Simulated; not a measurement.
The system is SrCu2As2.

```
CELL_PARAMETERS angstrom
-2.09277 2.09277 5.41093
2.09277 -2.09277 5.41093
2.09277 2.09277 -5.41093
ATOMIC_POSITIONS crystal
Sr 0.00000 0.00000 0.00000
As 0.37027 0.37027 0.00000
As 0.62973 0.62973 0.00000
Cu 0.75000 0.25000 0.50000
Cu 0.25000 0.75000 0.50000
```

The cell is a database's computed one.

```yaml
Program: an electronic-structure code
Task: relaxation of cell and atoms
Functional: RPBE
Dispersion: D4
Potentials_or_basis: built-in PAW
Cutoff: "420 eV (not typed: the program's choice for these potentials)"
k_mesh: 9 × 9 × 9
Occupations: fermi-dirac, width 0.05 eV
Spin: no spin polarisation
```

At the start: volume 18.96 Å³/atom.

Task: How do energy, volume and symmetry change on relaxing?

Result: It ends after 6 steps and the volume is 18.56 Å³/atom (-2.1 %); space group I4/mmm (No. 139, to 0.05 Å).

The path:
| step | energy change (eV) | largest force (eV/Å) | volume (Å³) |
| --- | --- | --- | --- |
| 1 | 0.0000 | 0.1986 | 94.79 |
| 2 | -0.0159 | 0.0417 | 92.38 |
| 3 | -0.0165 | 0.0021 | 92.79 |
| 4 | -0.0166 | 0.0002 | 92.83 |
| 5 | -0.0167 | 0.0024 | 92.80 |
| 6 | -0.0160 | 0.0025 | 92.80 |

Final structure:
```
CELL_PARAMETERS angstrom
-2.06823 2.06823 5.42370
2.06823 -2.06823 5.42370
2.06823 2.06823 -5.42370
ATOMIC_POSITIONS crystal
Sr 0.00000 0.00000 0.00000
As 0.37303 0.37303 0.00000
As 0.62697 0.62697 0.00000
Cu 0.75000 0.25000 0.50000
Cu 0.25000 0.75000 0.50000
```

Caveat: the plane-wave basis is chosen anew once the cell has moved, so the energies of steps on either side of that aren't comparable; the PAW data sets come from PBE, with cores solved anew for the run's functional, which leaves a small shift of forces and pressure.

Timing: the RPBE+D4 cell relaxation behind this (5 atoms in its input) took 33 s of wall time on 2 threads of Intel Xeon Platinum 8488C (Sapphire Rapids), with a peak memory of 0.61 GiB. The command was `dft run input.yaml --threads 2 --pin off --max-ram 5632MiB --backend cpu --events-out ev --progress --plain --runs-dir out`. The host was shared with other jobs. The program was a development build.
